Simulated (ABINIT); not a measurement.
The system is PdPt.

```
Pt Pd
1.0
     1.38340    0.79871    4.56037
    -1.38340    0.79871    4.56037
     0.00000   -1.59741    4.56037
Pt Pd
1 1
Direct
  0.50000 0.50000 0.50000
  0.00000 0.00000 0.00000
```

The cell comes from a database or a generator and needn't be the stable form of this composition.

| Property | Result |
| --- | --- |
| Program | ABINIT 10.8.3 (patched build) |
| Task | relaxation of cell and atoms |
| Functional | PBE |
| Dispersion | D3 |
| Potentials or basis | JTH PAW PBE v2.0 |
| Cutoff | 599 eV |
| k mesh | 7 × 7 × 7 |
| Occupations | fermi-dirac, width 0.05 eV |
| Spin | no spin polarisation |

At the start: pressure -4.0 GPa; volume 15.12 Å³/atom.

**Question.** How do energy, volume and symmetry change on relaxing?

**Answer.** Over 3 steps the energy falls by 3.4 meV/atom and the volume is 14.85 Å³/atom (-1.8 %); space group R-3m (No. 166, to 0.05 Å).

The path:
| step | energy change (eV) | largest force (eV/Å) | pressure (GPa) | volume (Å³) |
| --- | --- | --- | --- | --- |
| 1 | 0.0000 | 0.0000 | -4.02 | 30.23 |
| 2 | -0.0047 | 0.0000 | -2.21 | 29.99 |
| 3 | -0.0069 | 0.0000 | 0.07 | 29.70 |

Final structure:
```cif
data_structure
_symmetry_space_group_name_H-M 'P 1'
_symmetry_Int_Tables_number 1
_cell_length_a 4.8044
_cell_length_b 4.8044
_cell_length_c 4.8044
_cell_angle_alpha 33.260
_cell_angle_beta 33.260
_cell_angle_gamma 33.260
_cell_volume 29.70
loop_
_atom_site_label
_atom_site_type_symbol
_atom_site_fract_x
_atom_site_fract_y
_atom_site_fract_z
_atom_site_occupancy
Pt1 Pt 0.50000 0.50000 0.50000 1
Pd1 Pd 0.00000 0.00000 0.00000 1
```

Caveat: the k mesh is coarse (spacing up to 0.38 Å⁻¹), so the values aren't converged; the log and the count of SCF iterations are those of the last ABINIT call alone; pairwise dispersion overbinds metals, which lowers pressure and volume.

Time and hardware: the PBE+D3 cell relaxation behind this (2 atoms in its input) took 7.5 min on one thread of Arm Neoverse V1. The host was shared, so the time is rough.
